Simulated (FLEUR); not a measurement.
Crystal: TlI.

```xyz
2
Lattice="4.1980 0.0000 0.0000 0.0000 4.1980 0.0000 0.0000 0.0000 4.1980" Properties=species:S:1:pos:R:3 pbc="T T T"
Tl    0.0000    0.0000    0.0000
I     2.0990    2.0990    2.0990
```

```yaml
Program: FLEUR MaX-R8.1 (later development tree)
Task: single point
Functional: PBEsol
Potentials_or_basis: all-electron
Basis: FLAPW
Kmax: 4.1 1/bohr
k_mesh: 6 × 6 × 6
Occupations: fermi-dirac, width 0.05 eV
Spin: no spin polarisation
Gmax: 12.7 1/bohr
Muffin-tin_radii: Tl 2.66, I 2.66 bohr
lmax: Tl 10, I 10
lnonsphr: Tl 10, I 10
Local_orbitals_a_species: Tl 5, I 6
Max_iterations: 60
Mixing_factor: 0.05
Mixer: Anderson
Mixer_history: 15
```

On this cell: largest force zero by symmetry; band gap on the k mesh 1.52 eV, indirect (least direct gap 1.87 eV).

The same run follows on a disturbed copy (atoms moved at random, drawn with an rms of 0.05 Å):

```
CELL_PARAMETERS angstrom
4.19800 0.00000 0.00000
0.00000 4.19800 0.00000
0.00000 0.00000 4.19800
ATOMIC_POSITIONS crystal
Tl 0.99900 0.99330 0.00599
I 0.49893 0.50474 0.49473
```

What does the disturbed cell give?

The energy moves by +0.1 meV/atom; largest force 0.008 eV/Å; band gap on the k mesh 1.52 eV, indirect (least direct gap 1.87 eV).

Forces in eV/Å, atoms in the order of the input:
```
Tl   0.000  0.005 -0.005
I    0.000 -0.005  0.005
```

Caveats: spin-orbit coupling is left out, which as a rule narrows the gap of such compounds by several tenths of an eV.

A k mesh can miss the band edges.

Time and hardware: of two timed runs behind this (PBEsol single point; inputs of 2 atoms), the shorter took 83 s of wall time and the longer 10 min, on one thread of Arm Neoverse V2. Launch command: `inpgen -f crystal.txt -profile fastHighL; fleur_MPI`. The hosts were shared with other jobs.
